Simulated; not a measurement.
# Ga2AsP: from a guess to a relaxed structure

Method: DFT PBE, scalar-relativistic, plane waves, PAW. Cutoff 420 eV, Gaussian smearing, Γ-centred meshes. Cell and atoms relax first on a coarse mesh and then on a finer one. In between, the cell is made exact in the group found at 0.06 Å. In metals the finer mesh still leaves noise of several meV/atom or more. The steps can't lower the symmetry of their start. No spin polarisation.

The guess for Ga2AsP was made by a generator: random cell by space group and Wyckoff sites (P3m1, No. 156). The dimensions are guesses.

```xyz
4
Lattice="4.1952 0.0000 0.0000 -2.0976 3.6331 0.0000 0.0000 0.0000 6.0849" Properties=species:S:1:pos:R:3 pbc="T T T"
Ga    0.0000    2.4221    1.9144
Ga    0.0000    2.4221    0.1787
P     2.0976    1.2110    5.4087
As    0.0000    2.4221    4.2358
```

Formation energies are uncorrected and refer to the elements' standard structures at the same level. The references include black phosphorus.

Problem. Where does the relaxation end?

Solution. The symmetry stays P3m1 (No. 156). The volume per atom shrinks by 6.5 %, from 23.2 to 21.7 Å³. The shortest distance goes from 1.74 Å (Ga–Ga) to 2.41 Å (As–P). The ratio c/a of the conventional cell changes by a factor of 1.85. The energy falls by about 1.9 eV/atom (the start's value is from the coarse mesh). Conventional cell: a = 3.343 Å, c = 8.958 Å. Around Ga on its first site lie 1 Ga at 2.70 Å, 1 As at 2.77 Å and 6 Ga at 3.34 Å; Ga on its second site is surrounded by 1 Ga at 2.70 Å, 3 P at 2.82 Å, 6 Ga at 3.34 Å and 1 As at 3.49 Å; around P lie 3 As at 2.41 Å and 3 Ga at 2.82 Å; around As lie 3 P at 2.41 Å, 1 Ga at 2.77 Å, 6 As at 3.34 Å and 1 Ga at 3.49 Å.

```xyz
4
Lattice="3.3432 0.0000 0.0000 -1.6716 2.8953 0.0000 0.0000 0.0000 8.9579" Properties=species:S:1:pos:R:3 pbc="T T T"
Ga    0.0000    1.9302    3.2492
Ga    0.0000    1.9302    0.5535
P     1.6716    0.9651    7.4560
As    0.0000    1.9302    6.0210
```

Problem. Give its energy and gap.

Solution. The energy over the elements is +0.21 eV/atom and the gap on the 18×18×6 mesh of the 4-atom cell is 0 eV (a metal).

It can't be a ground state, since the elements alone are lower.

The last run used Gaussian smearing of 0.10 eV. The reference forms of As and P are held partly by dispersion forces, which this level lacks. A structure relaxed within its symmetry needn't be a true minimum. In all, the 3 runs took 8.1 min on 1 thread of Intel(R) Xeon(R) Platinum 8259CL CPU @ 2.50GHz (Skylake/Cascade Lake), on a shared host. Another cell of Ga2AsP relaxed alike, in R3m (a Materials Project cell), lies 0.60 eV/atom lower, so this cell isn't the stable form at this level.
